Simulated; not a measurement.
A first try at a comparison of enthalpies under pressure of two structures of Gd, using the Python package of the program (0.2.0).

Input file `gd_fm_3m.cif`:
```cif
data_Gd
_cell_length_a 3.656900
_cell_length_b 3.656900
_cell_length_c 3.656900
_cell_angle_alpha 60.00000
_cell_angle_beta 60.00000
_cell_angle_gamma 60.00000
_symmetry_space_group_name_H-M 'P 1'
_symmetry_Int_Tables_number 1
loop_
_symmetry_equiv_pos_as_xyz
'x, y, z'
loop_
_atom_site_label
_atom_site_type_symbol
_atom_site_fract_x
_atom_site_fract_y
_atom_site_fract_z
Gd1 Gd    0.000000    0.000000    0.000000
```

Input file `gd_im_3m.vasp`:
```text
Gd
1.0
  -2.02500000    2.02500000    2.02500000
   2.02500000   -2.02500000    2.02500000
   2.02500000    2.02500000   -2.02500000
Gd
1
Direct
   0.00000000    0.00000000    0.00000000
```

Interactive session:
```pycon
>>> import dft as az
>>> from ase.io import read
>>> import numpy as np
>>> def run_phase(name, crystal, pressure=0.0):
...     calc = crystal.calculation()
...     calc = calc.functional("lda")
...     calc = calc.basis(470)
...     calc = calc.kpoints(spacing=0.33)
...     calc = calc.occupations("fermi_dirac", width=0.05)
...     calc = calc.spin("collinear")
...     calc = calc.relax(force_tolerance=0.02, max_steps=30, cell=True, pressure=pressure)
...     return calc.run(threads=1)
...
>>> def volume_per_atom(outcome):
...     return abs(np.linalg.det(outcome.lattice.cell_ang)) / len(outcome.lattice.sites)
...
>>> phases = {}
>>> atoms = read("gd_fm_3m.cif")
>>> fm_3m = az.Crystal.from_ase(atoms).moments(Gd=7.0)
>>> phases["Fm-3m"] = fm_3m
>>> atoms = read("gd_im_3m.vasp", format="vasp")
>>> im_3m = az.Crystal.from_ase(atoms).moments(Gd=7.0)
>>> phases["Im-3m"] = im_3m
>>> # enthalpy per atom at each pressure
>>> pressures = [0, 20, 40, 60]
>>> enthalpy, volume = {name: [] for name in phases}, {name: [] for name in phases}
>>> for p in pressures:
...     for name, crystal in phases.items():
...         o = run_phase(name, crystal, pressure=p)
...         volume[name].append(volume_per_atom(o))
...         enthalpy[name].append(o.report["energy_sigma0_ev"] / len(o.lattice.sites) + p * volume[name][-1])
...

>>> gap = np.array(enthalpy["Im-3m"]) - np.array(enthalpy["Fm-3m"])
>>> rows = [(p, va, vb, 1000 * d) for p, va, vb, d in zip(pressures, volume["Fm-3m"], volume["Im-3m"], gap)]
>>> print("| P (GPa) | V Fm-3m (A^3/atom) | V Im-3m (A^3/atom) | H(Im-3m) - H(Fm-3m) (meV/atom) |")
| P (GPa) | V Fm-3m (A^3/atom) | V Im-3m (A^3/atom) | H(Im-3m) - H(Fm-3m) (meV/atom) |
>>> print("| --- | --- | --- | --- |")
| --- | --- | --- | --- |
>>> for row in rows:
...     print(f"| {row[0]:d} | {row[1]:.3f} | {row[2]:.3f} | {row[3]:+.1f} |")
...
| 0 | 28.417 | 28.988 | +78.2 |
| 20 | 20.977 | 21.629 | +13109.2 |
| 40 | 17.821 | 18.111 | +11726.2 |
| 60 | 15.936 | 16.103 | +10211.6 |
>>> crossings = [p0 - g0 * (p1 - p0) / (g1 - g0) for p0, p1, g0, g1 in zip(pressures, pressures[1:], gap, gap[1:]) if g0 * g1 < 0]
>>> print("crossing near", [round(float(p), 1) for p in crossings], "GPa") if crossings else print("no crossing in this range")
no crossing in this range
```

The session ran to its end, but the result can't be trusted. Why?

The fault: the PV term multiplies GPa by cubic angstrom with no conversion to eV. The correction:

```diff
--- before
+++ after
@@
         volume[name].append(volume_per_atom(o))
-        enthalpy[name].append(o.report["energy_sigma0_ev"] / len(o.lattice.sites) + p * volume[name][-1])
+        enthalpy[name].append(o.report["energy_sigma0_ev"] / len(o.lattice.sites) + p * volume[name][-1] / 160.21766)
 gap = np.array(enthalpy["Im-3m"]) - np.array(enthalpy["Fm-3m"])
```

Typed at the interpreter:
```pycon
[earlier lines as before]
>>> for p in pressures:
...     for name, crystal in phases.items():
...         o = run_phase(name, crystal, pressure=p)
...         volume[name].append(volume_per_atom(o))
...         enthalpy[name].append(o.report["energy_sigma0_ev"] / len(o.lattice.sites) + p * volume[name][-1] / 160.21766)
...

>>> gap = np.array(enthalpy["Im-3m"]) - np.array(enthalpy["Fm-3m"])
>>> rows = [(p, va, vb, 1000 * d) for p, va, vb, d in zip(pressures, volume["Fm-3m"], volume["Im-3m"], gap)]
>>> print("| P (GPa) | V Fm-3m (A^3/atom) | V Im-3m (A^3/atom) | H(Im-3m) - H(Fm-3m) (meV/atom) |")
| P (GPa) | V Fm-3m (A^3/atom) | V Im-3m (A^3/atom) | H(Im-3m) - H(Fm-3m) (meV/atom) |
>>> print("| --- | --- | --- | --- |")
| --- | --- | --- | --- |
>>> for row in rows:
...     print(f"| {row[0]:d} | {row[1]:.3f} | {row[2]:.3f} | {row[3]:+.1f} |")
...
| 0 | 28.417 | 28.988 | +78.2 |
| 20 | 20.977 | 21.629 | +148.2 |
| 40 | 17.821 | 18.111 | +212.2 |
| 60 | 15.936 | 16.103 | +233.0 |
>>> crossings = [p0 - g0 * (p1 - p0) / (g1 - g0) for p0, p1, g0, g1 in zip(pressures, pressures[1:], gap, gap[1:]) if g0 * g1 < 0]
>>> print("crossing near", [round(float(p), 1) for p in crossings], "GPa") if crossings else print("no crossing in this range")
no crossing in this range
```

Caveats:
- Open f shells: without a Hubbard U, without spin-orbit coupling; the state reached hangs on the start and needn't be the lowest.
- At a fixed pressure a relaxation lowers the enthalpy F + PV, while F alone can rise.
- For the metals among these phases the mesh is modest: differences between phases can be off by up to 40 meV an atom.
- The cells come from databases of deposited and of computed structures, and not all need be stable phases.
- Only these two structures are compared, at zero temperature and with their symmetry kept; either may be hypothetical, and another phase may be lower than both. Magnetic phases start from parallel moments and may not end in their lowest magnetic state. Differences under about 40 meV an atom lie within the error of mesh and functional.
- Run time: 110 s on 1 thread of Arm Neoverse V1, with other jobs on the host, peak memory 0.43 GiB.

(Lines on the test bed's own set-up are left out of the output.)
